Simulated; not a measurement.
Crystal: ZnCl2.

```xyz
3
Lattice="1.8870 1.0895 5.9217 -1.8870 1.0895 5.9217 0.0000 -2.1789 5.9217" Properties=species:S:1:pos:R:3 pbc="T T T"
Zn    0.0000    0.0000    0.0000
Cl    0.0000    0.0000   13.3238
Cl    0.0000    0.0000    4.4413
```

- Program: an electronic-structure code
- Task: single point
- Functional: PBE
- Potentials or basis: built-in PAW
- Cutoff: 420 eV (not typed: the program's choice for these potentials)
- k mesh: 8 × 8 × 8
- Occupations: fermi-dirac, width 0.05 eV
- Spin: no spin polarisation

On this cell: pressure -5.8 GPa; largest force 1.107 eV/Å; band gap on the k mesh 3.14 eV, indirect (least direct gap 3.20 eV).

The same run follows on a disturbed copy (atoms moved at random, drawn with an rms of 0.05 Å):

```xyz
3
Lattice="1.8870 1.0895 5.9217 -1.8870 1.0895 5.9217 0.0000 -2.1789 5.9217" Properties=species:S:1:pos:R:3 pbc="T T T"
Zn    0.0381   -0.0003   -0.0337
Cl   -0.0073    0.0358   13.3478
Cl    0.0020    0.0618    4.4699
```

What changes?

The energy moves by +0.9 meV/atom; pressure -5.6 GPa; largest force 1.217 eV/Å; band gap on the k mesh 3.12 eV, indirect (least direct gap 3.20 eV).

Forces on the atoms (eV/Å):
```
Zn   0.009 -0.012  0.273
Cl  -0.015  0.017 -1.217
Cl   0.005 -0.005  0.945
```

Stress tensor (GPa, compression positive):
```
-5.91 -0.10 -0.07
-0.10 -5.74  0.05
-0.07  0.05 -5.30
```

Caveats: the cell's inner coordinates are idealised or old, which leaves forces on the atoms.

A k mesh can miss the band edges.

Timing: of two timed runs behind this (PBE single point; inputs of 3 atoms), the shorter needed 3.4 s of wall time and the longer 18 s, on 2 threads of Intel Xeon at 2.7 GHz. Launch command: `dft run input.yaml --threads 2 --pin off --max-ram 5120MiB --backend cpu --events-out ev --progress --plain --runs-dir out`. The hosts were shared with other jobs. The program was a development build.
